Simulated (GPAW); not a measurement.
Crystal: Sn2Ir.

```
CELL_PARAMETERS angstrom
0.00000 3.16900 3.16900
3.16900 0.00000 3.16900
3.16900 3.16900 0.00000
ATOMIC_POSITIONS crystal
Ir 0.00000 0.00000 0.00000
Sn 0.75000 0.75000 0.75000
Sn 0.25000 0.25000 0.25000
```

Base run:

| Quantity | Value |
| --- | --- |
| Program | GPAW 26.7.0 |
| Functional | PBEsol |
| Potentials or basis | PAW data sets generated in the run's folder for this functional |
| Cutoff | 600 eV |
| Basis | pw |
| k mesh | 7 × 7 × 7 |
| Occupations | fermi-dirac, width 0.05 eV |
| Spin | no spin polarisation |

Its results: pressure -0.4 GPa.

Task: The run is repeated on the same cell with these changes: functional from PBEsol to LDA; potentials or basis from PAW data sets generated in the run's folder for this functional to the program's PAW data sets (release 1.2.1) made for this functional. What comes out?

Result: Pressure -3.2 GPa.

Wall times with 3 atoms in the input: PBEsol single point, 37 s; LDA band structure, 2.5 min. They ran on one thread of Arm Neoverse V2. Each time covers all that its run computed. The hosts were shared, so the times are rough.
